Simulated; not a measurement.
The cell is COD entry 9008834, as deposited and not checked against the literature; nothing was relaxed.

BN: DFT, PBE, all-electron LAPW, scalar-relativistic.

Command: `dft run input.yaml --threads 1 --pin off --max-ram 2048MiB --backend cpu --events-out ev --progress --plain --runs-dir out` The run took about 13 s on 1 thread of a shared machine.

```yaml
crystal:
  lattice:
    - [0.0, 1.8075, 1.8075]
    - [1.8075, 0.0, 1.8075]
    - [1.8075, 1.8075, 0.0]
  atoms:
    - { symbol: B, position: [0.0, 0.0, 0.0] }
    - { symbol: "N", position: [0.75, 0.75, 0.75] }
kpoints:
  mp_grid: { grid: [13, 13, 13] }
  band_path:
    path:
      - [0.0, 0.0, 0.0]
      - [-0.5, -0.5, 0.0]
      - [-0.375, -0.375, 0.25]
      - [-0.375, 0.0, 0.375]
      - [0.0, 0.0, 0.0]
      - [0.0, 0.0, 0.5]
      - [-0.5, -0.25, 0.25]
      - [-0.5, -0.5, 0.0]
    npoints: 8
scf:
  occupations: { method: fermi_dirac, width: 0.03 }
hamiltonian:
  xc: pbe
  pseudopotentials: { kind: all_electron, lapw: { basis_error: 0.001 } }
output:
  forces: true
  stress: true
  eigenvalues: true
  fatbands: true
  populations: true
  dos: { projected: true, de: 0.2, e_range: [-14, 8] }
```

Output:

```
B: projections on atomic orbitals take those of the free atom 1s2 2s2 2p1, of charge +0.00 (hamiltonian.pseudopotentials.projection_atoms)
N: projections on atomic orbitals take those of the free atom 1s2 2s2 2p3, of charge +0.00 (hamiltonian.pseudopotentials.projection_atoms)
LAPW: plane waves up to 10.851 Å⁻¹, error target 1.0e-3 eV per atom; small_component_spin mean_spin; B in spheres of 0.736 Å, 5 of its electrons in bands, Dirac shells []; N in spheres of 0.829 Å, 7 of its electrons in bands, Dirac shells []
Engine: dft
Pseudopotentials: kind: all_electron
Pseudopotential: B, LAPW, valence charge 5, Koelling and Harmon's equation, gaussian nucleus
Pseudopotential: N, LAPW, valence charge 7, Koelling and Harmon's equation, gaussian nucleus
Functional definition: PBE
  parameter kappa = 0.804
  parameter beta = 0.06672455060314922
  exchange = pbe_x(kappa = kappa, mu = beta*pi^2/3)
  correlation = pbe_c(beta = beta)
Crystal: 2 atoms, lattice volume = 11.810 Å³
Basis set: ecut = 448.6310474216101 eV, 259 PW (Γ), exchange–correlation at level 2
Bands: 10, of which v1, the nominal top of the filled ones, is band 6 counted from 1 (5 counted from 0)
Symmetry: 24 space group operations
Space group: F-43m (ITA 216), of the structure as read, at distance tolerance 2.3e-5 Å
k-points: 84 of 2197 (time reversal used)
Non-local potential: B, projectors of the file, none
Non-local potential: N, projectors of the file, none
Initial density: superposition of atomic densities (chi_scale 0.1, normalization cell, long waves kept (reshape's long-wave potential 0.00 eV rms))
Initial wavefunctions: plane waves of lowest kinetic energy (no species holds an atomic orbital)
Functional: x = pbe(κ = 0.804, μ = 0.2195149727645171), c = pbe(β = 0.06672455060314922)
iter 1 solved again at ethr=1.81e-2 eV; its pass at ethr=1.00e-1 eV (dr2=2.17e0 eV) is discarded
SCF iter   1: F=—  HF=-2169.622952 eV  |F-HF|=—  |Δ(HF+E_count)|=         —  Δρ=1.53e-1  dr2=2.17e0  ethr=1.81e-2  ⟨swp⟩=2.0  Hψ=6448  notcnv=0
preconditioner: auto → none  [insulator: Δε(μ)=6.105 eV  Ē_g=20.470 eV  σ=0.030 eV  W_gap=1.00  n_scr=0 (ndim 8)  ℏωp=30.6 eV  f_vac=0.000  D(μ)=0.00/eV (n_scr^D=0)  ε∞_Penn≈3.2]
iter 2 solved again at ethr=1.79e-3 eV; its pass at ethr=1.81e-2 eV (dr2=2.15e-1 eV) is discarded
SCF iter   2: F=—  HF=-2168.770471 eV  |F-HF|=—  |Δ(HF+E_count)|=   8.52e-1  Δρ=5.27e-2  dr2=2.15e-1  ethr=1.79e-3  ⟨swp⟩=2.0  Hψ=4470  notcnv=0
SCF iter   3: F=—  HF=-2168.694281 eV  |F-HF|=—  |Δ(HF+E_count)|=   7.62e-2  Δρ=2.41e-2  dr2=4.75e-2  ethr=1.79e-3  ⟨swp⟩=2.1  Hψ=2535  notcnv=0
SCF iter   4: F=—  HF=-2168.689530 eV  |F-HF|=—  |Δ(HF+E_count)|=         —  Δρ=8.71e-3  dr2=6.37e-3  ethr=3.96e-4  ⟨swp⟩=2.0  Hψ=2515  notcnv=0
the basis was enlarged: its passes take 45.4 KiB over the memory plan, 1 of 1 planned eigensolver slots
SCF iter   5: F=—  HF=-2168.689045 eV  |F-HF|=—  |Δ(HF+E_count)|=   4.85e-4  Δρ=1.51e-3  dr2=2.00e-4  ethr=5.31e-5  ⟨swp⟩=2.0  Hψ=2519  notcnv=0
SCF iter   6: F=—  HF=-2168.689045 eV  |F-HF|=—  |Δ(HF+E_count)|=   1.90e-7  Δρ=1.25e-4  dr2=1.47e-6  ethr=1.66e-6  ⟨swp⟩=2.0  Hψ=2184  notcnv=0
SCF iter   7: F=-2168.689046 eV  HF=-2168.689046 eV  |F-HF|=3.17e-10  |Δ(HF+E_count)|=   2.70e-7  Δρ=3.86e-6  dr2=1.37e-9  ethr=1.23e-8  ⟨swp⟩=2.4  Hψ=2218  notcnv=0
SCF 1 converged in 7 iterations: F = -2168.689046 eV  dr2 = 1.37e-9
NSCF: frozen V_eff on 57 k-points
SCF converged after 7 iterations
Free energy (F): -2168.689046 eV
Harris-Foulkes:  -2168.689046 eV  (|F-HF|=3.17e-10)
Internal energy: -2168.689046 eV  (E = F + TS)
E sigma→0 (E₀):  -2168.689046 eV
Fermi energy:    13.725576 eV
--- Per-component energies (eV) ---
  E_band       = -1020.952994
  E_kinetic    = 2162.094447
  E_xc         = -300.411384
  E_electrostatic = -4030.372109  (all electrons and nuclei)
  E_smearing   = -0.000000  (= −TS)
  E_closure    = 0.000000  (closes the sum)
  E_atoms      = -2151.229577  (free atoms, spherical and without spin; not in F)
  Σ components = -2168.689046   (vs F -2168.689046, Δ=0.00e0)
  Basis errors (estimates in eV, not in F): energy 5.3e-4 per atom: plane waves 5.2e-4 (3.2e-4 summed), levels above the bands 7.6e-230, relativity 1.7e-8, radial functions 1.8e-5, core shells 0.0e0; eigenvalues (radial functions only) 5.7e-6; not estimated: angular momenta, meshes, grids; target (lapw.basis_error) 1.0e-3; muffin-tin radii B 0.736 Å, N 0.829 Å
--- Forces (eV/Å), atoms counted from 1 ---
  atom   1  B     -0.00000000     0.00000000    -0.00000000
  atom   2  N      0.00000000    -0.00000000     0.00000000
  max |Σ_I F_I| component: 1.85e-17 eV/Å
--- Stress (GPa, compression-positive) ---
        3.025193       0.000000       0.000000
        0.000000       3.025193       0.000000
        0.000000       0.000000       3.025193
  P = ⅓ Tr σ = 3.0252 GPa (30.252 kbar)
--- Band table (eV; the first three rows and the last of 84) ---
  k-point 0: bands = ["-363.7122", "-161.1241", "-8.7642", "11.4639", "11.4639", "11.4639", "20.2916", "20.2916", "20.2916", "21.8175"]
  k-point 1: bands = ["-363.7122", "-161.1241", "-8.6202", "10.6775", "11.3087", "11.3087", "20.4763", "20.5274", "20.5274", "22.3002"]
  k-point 2: bands = ["-363.7122", "-161.1241", "-8.1928", "8.8151", "10.9203", "10.9203", "20.7671", "21.0965", "21.0965", "23.4870"]
  k-point 83: bands = ["-363.7122", "-161.1239", "-2.9619", "3.6373", "4.5188", "5.4167", "20.9378", "24.4896", "25.6024", "27.0056"]
--- Löwdin populations: 2 sites ---
  site symbol       q [e]
     0      B      4.6535
     1      N      7.3195
  spilling = 0.002251 (of n_electrons = 12.000000)
```

populations.tsv:

```
# site	symbol	l	j	q
# orbitals = lowdin
# n_electrons = 12.000000
# spilling = 0.002251
# projection_atom_B: 1s2 2s2 2p1
# projection_atom_N: 1s2 2s2 2p3
0	B	0_1S	-	1.989051
0	B	0_2S	-	0.666885
0	B	1_2P	-	1.997542
1	N	0_1S	-	1.992198
1	N	0_2S	-	1.211935
1	N	1_2P	-	4.115373
```
